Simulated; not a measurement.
# FeAgO2: band structure with revPBE

The system is FeAgO2.

```
Ag Fe O
1.0
     1.51955    0.87731    6.19667
    -1.51955    0.87731    6.19667
     0.00000   -1.75463    6.19667
Ag Fe O
1 1 2
Direct
  0.00000 0.00000 0.00000
  0.50000 0.50000 0.50000
  0.88880 0.88880 0.88880
  0.11120 0.11120 0.11120
```

* Program: an electronic-structure code
* Task: band structure
* Functional: revPBE
* Potentials or basis: built-in PAW
* Cutoff: 420 eV (not typed: the program's choice for these potentials)
* k mesh: 10 × 10 × 10
* Occupations: fermi-dirac, width 0.05 eV
* Spin: collinear spin, ferromagnetic start
* Starting moments: [0.0, 3.0, 0.0, 0.0] μB
* Path: [["G", "L", "B1"], ["B", "Z", "G", "X"], ["Q", "F", "P1", "Z"], ["L", "P"]]
* Points for each segment of the path: 14

The pressure is 7.9 GPa, the largest force is 0.086 eV/Å and the band gap on the k mesh is none (metal or under the smearing width). The net moment is 4.82 μB per cell and the absolute moment is 4.82 μB per cell. The site moments are Ag +0.05; Fe +3.73; O +0.31 μB.

Forces in eV/Å, atoms in the order of the input:
```
Ag   0.000  0.000  0.000
Fe   0.000  0.000  0.000
O    0.000  0.000  0.086
O    0.000  0.000 -0.086
```

Stress tensor (GPa, compression positive):
```
 6.58  0.00  0.00
 0.00  6.58  0.00
 0.00  0.00 10.41
```

Levels at the corners of the path, in eV from the Fermi level:
Spin up:
```
point  band 24  band 25  band 26  band 27  band 28  band 29
    Γ    -2.55     0.15     0.15     1.12     5.53     6.98
    L    -1.02    -0.92    -0.26     2.59     5.84     8.87
   B1    -1.68    -0.76    -0.20     5.16     5.99     7.95
    B    -1.68    -0.76    -0.20     5.16     5.99     7.95
    Z    -1.82    -0.12    -0.12     2.66     3.85     7.78
    Γ    -2.55     0.15     0.15     1.12     5.53     6.98
    X    -1.73    -0.74    -0.22     5.42     5.76     7.88
    Q    -1.73    -0.74    -0.22     5.42     5.76     7.88
    F    -2.33    -0.06     0.06     2.66     6.47     8.33
   P1    -2.03    -0.17    -0.02     2.58     6.40     8.45
    Z    -1.82    -0.12    -0.12     2.66     3.85     7.78
    L    -1.02    -0.92    -0.26     2.59     5.84     8.87
    P    -2.03    -0.17    -0.02     2.58     6.40     8.45
```
Spin down:
| point | band 17 | band 18 | band 19 | band 20 | band 21 | band 22 | band 23 | band 24 | band 25 | band 26 |
| --- | --- | --- | --- | --- | --- | --- | --- | --- | --- | --- |
| Γ | -3.06 | -2.96 | -2.96 | -1.97 | -1.97 | 0.02 | 0.02 | 0.07 | 1.83 | 2.72 |
| L | -3.98 | -2.77 | -2.73 | -2.24 | -0.79 | -0.12 | 0.60 | 0.71 | 2.11 | 2.48 |
| B1 | -3.77 | -3.59 | -3.09 | -2.50 | -1.22 | 0.23 | 0.73 | 0.86 | 2.11 | 2.14 |
| B | -3.77 | -3.59 | -3.09 | -2.50 | -1.22 | 0.23 | 0.73 | 0.86 | 2.11 | 2.14 |
| Z | -3.99 | -3.75 | -3.75 | -1.37 | -1.37 | 0.01 | 0.01 | 0.76 | 2.58 | 2.58 |
| Γ | -3.06 | -2.96 | -2.96 | -1.97 | -1.97 | 0.02 | 0.02 | 0.07 | 1.83 | 2.72 |
| X | -3.78 | -3.51 | -3.15 | -2.49 | -1.22 | 0.23 | 0.74 | 0.86 | 2.11 | 2.12 |
| Q | -3.78 | -3.51 | -3.15 | -2.49 | -1.22 | 0.23 | 0.74 | 0.86 | 2.11 | 2.12 |
| F | -3.35 | -3.18 | -2.82 | -2.73 | -1.40 | 0.21 | 0.60 | 0.73 | 2.12 | 2.63 |
| P1 | -3.48 | -2.90 | -2.74 | -2.56 | -1.25 | 0.13 | 0.60 | 0.73 | 2.09 | 2.58 |
| Z | -3.99 | -3.75 | -3.75 | -1.37 | -1.37 | 0.01 | 0.01 | 0.76 | 2.58 | 2.58 |
| L | -3.98 | -2.77 | -2.73 | -2.24 | -0.79 | -0.12 | 0.60 | 0.71 | 2.11 | 2.48 |
| P | -3.48 | -2.90 | -2.74 | -2.56 | -1.25 | 0.13 | 0.60 | 0.73 | 2.09 | 2.58 |

It took 7.2 s on 2 threads of AMD EPYC 9R45 96-Core Processor (Zen 5), on a shared host, peak memory 0.63 GiB.

Caveat: the pressure holds a Pulay correction of +0.5 GPa for the finite cutoff; a cell with one magnetic atom can't hold antiferromagnetic order, which such compounds often take; semilocal functionals often make such compounds metallic where correlation or magnetic order opens a gap, which also shifts bond lengths; the PAW data sets come from PBE, with cores solved anew for the run's functional, which leaves a small shift of forces and pressure. With open d or f shells a metallic result of revPBE can be an artefact of self-interaction; +U or a hybrid may open a gap.
